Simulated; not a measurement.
All numbers below come from DFT PBE, scalar-relativistic, plane waves, PAW. All cells share a 420 eV cutoff and Γ-centred k meshes spaced at most about 0.3 Å⁻¹ (about 0.25 or finer for metals, 2π included). No spin polarisation.

These are static total energies at zero pressure.

Problem. Order these relaxed structures of Nb₂AlC by energy, lowest first, with the energy over the lowest of them.
1.

```
Al Nb C
1.0
     3.11731    0.00000    0.00000
    -1.55865    2.69967    0.00000
     0.00000    0.00000   13.94400
Al Nb C
2 4 2
Direct
  0.33333 0.66667 0.75000
  0.66667 0.33333 0.25000
  0.33333 0.66667 0.08899
  0.66667 0.33333 0.58899
  0.66667 0.33333 0.91101
  0.33333 0.66667 0.41101
  0.00000 0.00000 0.00000
  0.00000 0.00000 0.50000
```

2.

```
Al Nb C
1.0
    -1.48152    1.48152    6.56719
     1.48152   -1.48152    6.56719
     1.48152    1.48152   -6.56719
Al Nb C
1 2 1
Direct
  0.50000 0.50000 0.00000
  0.15953 0.15953 0.00000
  0.84047 0.84047 0.00000
  0.00000 0.00000 0.00000
```

Solution. 1 (0 meV/atom), 2 (567 meV/atom). Forms: cell 1 MAX phase (211) type, P6_3/mmc; cell 2 I4/mmm. Counting Al or Nb atoms around C (for each partner element, those within 1.25 times its shortest distance or 1.15 times the sum of covalent radii, where it is the nearest in units of that sum or under 1.3; a plus sign parts groups by distance over the sum of covalent radii): cell 1 has C 6; cell 2 has C 2+4. Origin: cell 1, reached from a Materials Project cell; cell 2, invented. Shaken at random and relaxed again, cell 1 came back.

Cells without such a test can be saddle points. Some candidate types were left out of the draw beforehand, so a known form may be missing.
